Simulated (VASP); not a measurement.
# ZrB (Fm-3m) in VASP: settings compared

One crystal, ZrB, is run at these levels: LDA, r2SCAN; tasks: relaxation of cell and atoms.

All numbers are computed with VASP 6.6.1; they aren't measurements. Logs are shortened: lines on timing, memory, paths and dates and some standing lists are left out, and cuts for length are marked.

**1. Starting point**

The structure is cubic, space group Fm-3m (No. 225). Conventional cell: a = 4.650 Å, b = 4.650 Å, c = 4.650 Å, α = 90.00°, β = 90.00°, γ = 90.00°. Zr (site symmetry m-3m) has 6 B at 2.33 Å as nearest neighbours. B (site symmetry m-3m) has 6 Zr at 2.33 Å as nearest neighbours.

**2. Relaxation of cell and atoms, LDA**

Input file INCAR:

```
ALGO = Fast
EDIFF = 1E-6
EDIFFG = -0.02
ENCUT = 600
GGA = CA
IBRION = 2
ISIF = 3
ISMEAR = -1
LASPH = T
LCHARG = F
LREAL = F
LWAVE = F
NELM = 100
NSW = 60
PREC = Accurate
SIGMA = 0.05
```

Input file KPOINTS:

```
k-points
0
Gamma
  8 8 8
```

Input file POSCAR:

```
ZrB
1.0
    0.0000000000      2.3250000000      2.3250000000
    2.3250000000      0.0000000000      2.3250000000
    2.3250000000      2.3250000000      0.0000000000
Zr B
1 1
Direct
    0.0000000000      0.0000000000      0.0000000000
    0.5000000000      0.5000000000      0.5000000000
```

Potentials or basis: VASP PAW LDA potentials, release 64 (Zr_sv, B).

Launch:

```
cat potpaw_LDA.64/Zr_sv/POTCAR potpaw_LDA.64/B/POTCAR > POTCAR
mpirun -np 1 vasp_std > vasp.out
```

OUTCAR:

```text
EDIFF = 1E-6
   EDIFFG = -0.02
   ENCUT = 600
   GGA = CA
   IBRION = 2
   ISIF = 3
   ISMEAR = -1
   LASPH = T
   LREAL = F
   NELM = 100
   NSW = 60
   PREC = Accurate

 ion  position               nearest neighbor table
   1  0.000  0.000  0.000-   2 2.33   2 2.33   2 2.33   2 2.33   2 2.33   2 2.33
   2  0.500  0.500  0.500-   1 2.33   1 2.33   1 2.33   1 2.33   1 2.33   1 2.33

  LATTYP: Found a face centered cubic cell.
 ALAT       =     4.6500000000

  Lattice vectors:

 A1 = (   0.0000000000,   2.3250000000,   2.3250000000)
 A2 = (   2.3250000000,   0.0000000000,   2.3250000000)
 A3 = (   2.3250000000,   2.3250000000,   0.0000000000)

Analysis of symmetry for initial positions (statically):
=====================================================================
 Subroutine PRICEL returns:
 Original cell was already a primitive cell.

 Routine SETGRP: Setting up the symmetry group for a
 face centered cubic supercell.

 Subroutine GETGRP returns: Found 48 space group operations
 (whereof 48 operations were pure point group operations)
 out of a pool of 48 trial point group operations.

The static configuration has the point symmetry O_h .

Analysis of symmetry for dynamics (positions and initial velocities):
=====================================================================
 Subroutine PRICEL returns:
 Original cell was already a primitive cell.

 Routine SETGRP: Setting up the symmetry group for a
 face centered cubic supercell.

 Subroutine GETGRP returns: Found 48 space group operations
 (whereof 48 operations were pure point group operations)
 out of a pool of 48 trial point group operations.

The dynamic configuration has the point symmetry O_h .

 Subroutine INISYM returns: Found 48 space group operations
 (whereof 48 operations are pure point group operations),
 and found     1 'primitive' translations

----------------------------------------------------------------------------------------

                                     Primitive cell

  volume of cell :      25.1362

  direct lattice vectors                    reciprocal lattice vectors
     0.000000000  2.325000000  2.325000000    -0.215053763  0.215053763  0.215053763
     2.325000000  0.000000000  2.325000000     0.215053763 -0.215053763  0.215053763
     2.325000000  2.325000000  0.000000000     0.215053763  0.215053763 -0.215053763

  length of vectors
     3.288046533  3.288046533  3.288046533     0.372484045  0.372484045  0.372484045

  position of ions in fractional coordinates (direct lattice)
     0.000000000  0.000000000  0.000000000
     0.500000000  0.500000000  0.500000000

  ion indices of the primitive-cell ions
   primitive index   ion index
                 1           1
                 2           2

----------------------------------------------------------------------------------------

 KPOINTS: k-points

Automatic generation of k-mesh.
 Grid dimensions read from file:
 generate k-points for:    8    8    8

 Generating k-lattice:

  Cartesian coordinates                     Fractional coordinates (reciprocal lattice)
    -0.026881720  0.026881720  0.026881720     0.125000000  0.000000000  0.000000000
     0.026881720 -0.026881720  0.026881720     0.000000000  0.125000000  0.000000000
     0.026881720  0.026881720 -0.026881720     0.000000000  0.000000000  0.125000000

  Length of vectors
     0.046560506  0.046560506  0.046560506

  Shift w.r.t. Gamma in fractional coordinates (k-lattice)
     0.000000000  0.000000000  0.000000000

 Subroutine IBZKPT returns following result:
 ===========================================

 Found     29 irreducible k-points:

 Following reciprocal coordinates:
            Coordinates               Weight
  0.000000  0.000000  0.000000      1.000000
  0.125000  0.000000  0.000000      8.000000
  0.250000  0.000000  0.000000      8.000000
  0.375000  0.000000  0.000000      8.000000
  0.500000  0.000000  0.000000      4.000000
  0.125000  0.125000  0.000000      6.000000
[... 16 lines left out ...]
  0.500000  0.250000  0.125000     48.000000
 -0.375000  0.250000  0.125000     24.000000
 [... further k-points ...]
   k-points           NKPTS =     29   k-points in BZ     NKDIM =     29   number of bands    NBANDS=     11
   number of dos      NEDOS =    301   number of ions     NIONS =      2
   total plane-waves  NPLWV =  21952
   dimension x,y,z NGX =    28 NGY =   28 NGZ =   28
   dimension x,y,z NGXF=    56 NGYF=   56 NGZF=   56
   ions per type =               1   1
   NGX,Y,Z   is equivalent  to a cutoff of  14.16, 14.16, 14.16 a.u.
   NGXF,Y,Z  is equivalent  to a cutoff of  28.31, 28.31, 28.31 a.u.
 SYSTEM =  unknown system
   PREC   = accura    normal or accurate (medium, high low for compatibility)
   ISTART =      0    job   : 0-new  1-cont  2-samecut
   ICHARG =      2    charge: 1-file 2-atom 10-const
   ISPIN  =      1    spin polarized calculation?
   LNONCOLLINEAR =      F non collinear calculations
   LSORBIT =      F    spin-orbit coupling
   LASPH  =      T    aspherical Exc in radial PAW
   ENCUT  =  600.0 eV  44.10 Ry    6.64 a.u.   6.57  6.57  6.57*2*pi/ulx,y,z
   NELM   =    100;   NELMIN=  2; NELMDL= -5     # of ELM steps
   EDIFF  = 0.1E-05   stopping-criterion for ELM
   LREAL  =      F    real-space projection
   EDIFFG = -.2E-01   stopping-criterion for IOM
   NSW    =     60    number of steps for IOM
   IBRION =      2    ionic relax: 0-MD 1-quasi-New 2-CG
   NFREE  =      1    steps in history (QN), initial steepest desc. (CG)
   ISIF   =      3    stress and relaxation
   ISYM   =      2    0-nonsym 1-usesym 2-fastsym
   POTIM  = 0.5000    time-step for ionic-motion
   TEBEG  =    0.0;   TEEND  =   0.0 temperature during run
   PSTRESS=    0.0 pullay stress
   NELECT =      15.0000    total number of electrons
   NUPDOWN=      -1.0000    fix difference up-down
   EMIN   =  10.00;   EMAX   =-10.00  energy-range for DOS
   EFERMI =   0.00;   METHOD = LEGACY
   ISMEAR =    -1;   SIGMA  =   0.05  broadening in eV -4-tet -1-fermi 0-gaus
   EFERMI_NEDOS =   21; number of points for ismear=-14 and -15
   IALGO  =     68    algorithm
   IMIX   =      4    mixing-type and parameters
     AMIX     =   0.40;   BMIX     =  1.00
     AMIX_MAG =   1.60;   BMIX_MAG =  1.00
  volume/ion in A,a.u.               =      12.57        84.81
  Fermi-wavevector in a.u.,A,eV,Ry     =   1.378285  2.604581 25.846565  1.899669
  Thomas-Fermi vector in A             =   2.503360
   LORBIT       =      0    0 simple, 1 ext, 2 COOP (PROOUT), +10 PAW based schemes
   GGA     = CA    functional components
   LHFCALC =     F    Hartree Fock is set to
   AEXX    =    0.0000 exact exchange contribution
   IVDW    =     0    specifies the selected vdW correction
   LEPSILON=     F    determine dielectric tensor
   LRPA    =     F    only Hartree local field effects (RPA)
 conjugate gradient relaxation of ions
 non-spin polarized calculation
 RMM-DIIS sequential band-by-band and
  energy-cutoff  :      600.00
  volume of cell :       25.14
 maximum number of plane-waves:       869
 NGX is ok and might be reduce to    28
   NGX = 13   NGY = 13   NGZ = 13

--------------------------------------- Ionic step        1  -------------------------------------------

 number of electron      15.0000000 magnetization

 Free energy of the ion-electron system (eV)
  ---------------------------------------------------
  ext. energy  EPLUGINS =         0.00000000
  ---------------------------------------------------
  free energy    TOTEN  =       -17.28865897 eV

  energy without entropy =      -17.27717424  energy(sigma->0) =      -17.28291660

------------------------ aborting loop because EDIFF is reached ----------------------------------------

  FORCE on cell =-STRESS in cart. coord.  units (eV):
  Direction    XX          YY          ZZ          XY          YZ          ZX
  --------------------------------------------------------------------------------------
  -------------------------------------------------------------------------------------
  Total        4.0726572      4.0726572      4.0726572      0.0000000      0.0000000     -0.0000000
  in kB      259.5909674    259.5909674    259.5909674      0.0000000      0.0000000     -0.0000000
  external PRESSURE =     259.5909674 kB  Pullay stress =       0.0000000 kB
[... 93 lines left out ...]
  energy  without entropy=      -17.5067944589  energy(sigma->0) =      -17.51232435

--------------------------------------- Ionic step        4  -------------------------------------------

 number of electron      15.0000000 magnetization

 Free energy of the ion-electron system (eV)
  ---------------------------------------------------
  ext. energy  EPLUGINS =         0.00000000
  ---------------------------------------------------
  free energy    TOTEN  =       -17.51817055 eV

  energy without entropy =      -17.50709655  energy(sigma->0) =      -17.51263355

 E-fermi :   7.7533     XC(G=0): -11.8437

 val. band max:        7.7066391515   @ k =   0.5000   0.2500   0.0000
 cond. band min:       7.8059696751   @ k =   0.3750   0.2500   0.1250
 fundamental gap:      0.0993305236
 Fermi energy:         7.7532966057

 k-point     1 :       0.0000    0.0000    0.0000
  band No.  band energies     occupation
      1     -39.2850      2.00000
      2     -17.2439      2.00000
      3     -17.2439      2.00000
      4     -17.2439      2.00000
      5      -0.2814      2.00000
      6       9.4721      0.00000
      7       9.4721      0.00000
      8       9.4721      0.00000
      9      11.2592      0.00000
     10      11.2594      0.00000
     11      11.2594      0.00000
[... 309 lines left out ...]
 k-point    24 :      -0.3750    0.2500    0.1250
  band No.  band energies     occupation
      1     -39.2003      2.00000
      2     -17.7919      2.00000
      3     -17.4818      2.00000
      4     -17.3669      2.00000
      5       3.0584      2.00000
      6       4.8585      2.00000
      7       6.7435      2.00000
      8       7.0523      2.00000
      9      12.1947      0.00000
     10      12.2626      0.00000
     11      13.7002      0.00000

 [... further k-points ...]

------------------------ aborting loop because EDIFF is reached ----------------------------------------

  FORCE on cell =-STRESS in cart. coord.  units (eV):
  Direction    XX          YY          ZZ          XY          YZ          ZX
  --------------------------------------------------------------------------------------
  -------------------------------------------------------------------------------------
  Total       -0.0078605     -0.0078605     -0.0078605      0.0000000      0.0000000     -0.0000000
  in kB       -0.4455491     -0.4455491     -0.4455491      0.0000000      0.0000000     -0.0000000
  external PRESSURE =      -0.4455491 kB  Pullay stress =       0.0000000 kB
[... 17 lines left out ...]
  FREE ENERGIE OF THE ION-ELECTRON SYSTEM (eV)
  ---------------------------------------------------
  free  energy   TOTEN  =       -17.5181705475 eV

  energy  without entropy=      -17.5070965503  energy(sigma->0) =      -17.51263355

 reached required accuracy - stopping structural energy minimisation
```

Wall time 59 s (1 thread of Intel Xeon Platinum 8488C (Sapphire Rapids), shared host); peak memory 0.15 GiB.

Results:

| Quantity | Value |
| --- | --- |
| Free energy | -17.5182 eV |
| Relaxed volume | 14.13 Å³/atom |
| Relaxed cell | a = 3.419 Å, b = 3.419 Å, c = 3.419 Å, α = 60.00°, β = 60.00°, γ = 60.00° |
| Space group after relaxing (to 0.05 Å) | Fm-3m (No. 225) |
| Energy gained by relaxing | 114.8 meV/atom |
| Ionic steps | 4 |
| Pressure after relaxing | 0.0 GPa |
| Band gap on the k mesh | none (metal or under the smearing width) |

Step by step:
| step | energy change (eV) | largest force (eV/Å) | pressure (GPa) | volume (Å³) |
| --- | --- | --- | --- | --- |
| 1 | 0.0000 | 0.0000 | 25.96 | 25.14 |
| 2 | 0.1498 | 0.0000 | -21.03 | 33.30 |
| 3 | -0.2292 | 0.0000 | -0.80 | 28.38 |
| 4 | -0.2295 | 0.0000 | -0.04 | 28.27 |

Final structure:
```
CELL_PARAMETERS angstrom
0.00000 2.41775 2.41775
2.41775 0.00000 2.41775
2.41775 2.41775 0.00000
ATOMIC_POSITIONS crystal
Zr 0.00000 0.00000 0.00000
B 0.50000 0.50000 0.50000
```

Caveat: the volume moved by +12 % from the deposited cell, more than functionals usually miss.

**3. Relaxation of cell and atoms, r2SCAN**

Input file INCAR:

```
ALGO = Normal ; EDIFF = 1E-6
EDIFFG = -0.02 ; ENCUT = 600
IBRION = 2 ; ISIF = 3
ISMEAR = -1 ; LASPH = T
LCHARG = F ; LMIXTAU = T
LREAL = F ; LWAVE = F
METAGGA = R2SCAN ; NELM = 80
NSW = 60 ; PREC = Accurate
SIGMA = 0.05
```

KPOINTS is that of step 2.

POSCAR is that of step 2.

Potentials or basis: VASP PAW PBE potentials, release 64 (Zr_sv, B).

Launch:

```
cat potpaw_PBE.64/Zr_sv/POTCAR potpaw_PBE.64/B/POTCAR > POTCAR
mpirun -np 1 vasp_std > vasp.out
```

Wall time 4 min (1 thread of Intel Xeon Platinum 8559C (Emerald Rapids), shared host); peak memory 0.17 GiB.

It converged, with:

- Free energy: -30.9784 eV
- Relaxed volume: 14.80 Å³/atom
- Relaxed cell: a = 3.472 Å, b = 3.472 Å, c = 3.472 Å, α = 60.00°, β = 60.00°, γ = 60.00°
- Space group after relaxing (to 0.05 Å): Fm-3m (No. 225)
- Energy gained by relaxing: 227.2 meV/atom
- Ionic steps: 16
- Pressure after relaxing: 0.2 GPa
- Band gap on the k mesh: none (metal or under the smearing width)

Step by step:
| step | energy change (eV) | largest force (eV/Å) | pressure (GPa) | volume (Å³) |
| --- | --- | --- | --- | --- |
| 1 | 0.0000 | 0.0000 | 36.98 | 25.14 |
| 2 | 0.2262 | 0.0000 | -23.77 | 37.23 |
| 3 | -0.4534 | 0.0000 | -1.36 | 29.89 |
| 4 | -0.4545 | 0.0000 | -0.23 | 29.68 |
| 5 | -0.4545 | 0.0000 | 0.31 | 29.58 |
| 6 | -0.4545 | 0.0000 | 0.31 | 29.58 |
| 7 | -0.4545 | 0.0000 | 0.33 | 29.59 |
| 8 | -0.4545 | 0.0000 | 0.28 | 29.59 |
| 9 | -0.4545 | 0.0000 | 0.28 | 29.59 |
| 10 | -0.4545 | 0.0000 | 0.28 | 29.59 |
| 11 | -0.4545 | 0.0000 | 0.28 | 29.59 |
| 12 | -0.4545 | 0.0000 | 0.28 | 29.59 |
| 13 | -0.4545 | 0.0000 | 0.28 | 29.59 |
| 14 | -0.4545 | 0.0000 | 0.29 | 29.59 |
| 15 | -0.4545 | 0.0000 | 0.29 | 29.59 |
| 16 | -0.4545 | 0.0000 | 0.21 | 29.60 |

Final structure:
```yaml
crystal:
  lattice:
    - [0.00000, 2.45516, 2.45516]
    - [2.45516, 0.00000, 2.45516]
    - [2.45516, 2.45516, 0.00000]
  atoms:
    - { symbol: Zr, position: [0.00000, 0.00000, 0.00000] }
    - { symbol: B, position: [0.50000, 0.50000, 0.50000] }
```

Levels at points of the mesh, in eV from the Fermi level:
| k point | band 6 | band 7 | band 8 | band 9 | band 10 | band 11 |
| --- | --- | --- | --- | --- | --- | --- |
| (0.00, 0.00, 0.00) | 1.97 | 1.97 | 1.97 | 3.26 | 3.26 | 3.57 |
| (0.50, 0.00, 0.00) | -3.99 | -1.24 | -1.24 | 5.14 | 5.14 | 6.49 |
| (0.50, 0.50, 0.00) | -0.97 | -0.71 | 2.09 | 2.09 | 4.69 | 6.08 |

Caveat: the volume moved by over 15 % at a fixed basis, so the end points are rough; the PAW data sets were made with another functional, which shifts forces and pressure a little; the volume moved by +18 % from the deposited cell, more than functionals usually miss. Zero-point motion and thermal expansion aren't in these numbers.

**4. For comparison**

An earlier run on the cell as given: functional PBEsol; potentials or basis VASP PAW PBE potentials, release 64 (Zr_sv, B); cutoff 520 eV; k mesh 10 × 10 × 10; occupations fermi-dirac, width 0.05 eV; no spin polarisation.

* Pressure: 29.5 GPa
* Band gap on the k mesh: none (metal or under the smearing width)

**5. The runs side by side**

| task | level | potentials or basis | cell | k mesh | cutoff (eV) | ladder | gap on the mesh (eV) | pressure (GPa) | relaxed volume (Å³/atom) |
| --- | --- | --- | --- | --- | --- | --- | --- | --- | --- |
| relaxation of cell and atoms | LDA | VASP PAW LDA potentials, release 64 (Zr_sv, B) | relaxed | 8 × 8 × 8 | 600 | gaps | none | 0.0 | 14.13 |
| relaxation of cell and atoms | r2SCAN | VASP PAW PBE potentials, release 64 (Zr_sv, B) | relaxed | 8 × 8 × 8 | 600 | gaps | none | 0.2 | 14.80 |
| single point | PBEsol | VASP PAW PBE potentials, release 64 (Zr_sv, B) | as given | 10 × 10 × 10 | 520 | free | none | 29.5 | - |

Alike in all rows: no spin polarisation; smearing fermi-dirac 0.05 eV.

Caveats: the PAW data sets were made with another functional, which shifts forces and pressure a little (some runs); the volume moved by +12 % from the deposited cell, more than functionals usually miss (some runs); the volume moved by over 15 % at a fixed basis, so the end points are rough (some runs); the volume moved by +18 % from the deposited cell, more than functionals usually miss (some runs); the pressure on the cell as given is tens of GPa (some runs).

Total energies depend on the potentials used, so only differences within one code and one set of settings carry meaning.
